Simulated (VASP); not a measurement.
Write the native input for VASP 6.6.1 that does the following.

```
Task                   : single point
Functional             : PBE
Potentials or basis    : VASP PAW PBE potentials, release 64 (Ga_d, Ni)
Cutoff                 : 520 eV
k mesh                 : 14 × 14 × 14
Occupations            : gaussian, width 0.1 eV
Spin                   : no spin polarisation
Dipole correction      : no
Further INCAR settings : ALGO = Fast; EDIFF = 1e-07; NBANDS = 18
```

The structure of GaNi lies in POSCAR:

```
GaNi
1.0
    3.0931839831      0.0000000000      0.0000000000
    0.0000000000      3.0931839831      0.0000000000
    0.0000000000      0.0000000000      2.8130465657
Ga Ni
1 1
Direct
    0.0000000000      0.0000000000      0.0000000000
    0.5000000000      0.5000000000      0.5000000000
```

The cell comes from a database or a generator and needn't be the stable form of this composition.

The cell isn't the ideal one: biaxial strain in the a-b plane, c and atoms relaxed: +6.0 %.

These files were run (other wordings do the same):

INCAR

```
ALGO = Fast
EDIFF = 1E-7
ENCUT = 520
GGA = PE
ISIF = 2
ISMEAR = 0
LASPH = True
LCHARG = False
LREAL = False
LWAVE = False
NBANDS = 18
NELM = 100
PREC = Accurate
SIGMA = 0.1
```

KPOINTS

```
k-points
0
Gamma
  14 14 14
```

Potentials or basis: VASP PAW PBE potentials, release 64 (Ga_d, Ni).

Launch:

```console
$ cat potpaw_PBE.64/Ga_d/POTCAR potpaw_PBE.64/Ni/POTCAR > POTCAR
$ mpirun -np 1 vasp_std > vasp.out
```

Results of the run:

- Pressure: -9.5 GPa
- Band gap on the k mesh: none (metal or under the smearing width)

Run time: 54 s on 1 thread of Intel(R) Xeon(R) 6975P-C (Granite Rapids), with other jobs on the host, peak memory 0.25 GiB.
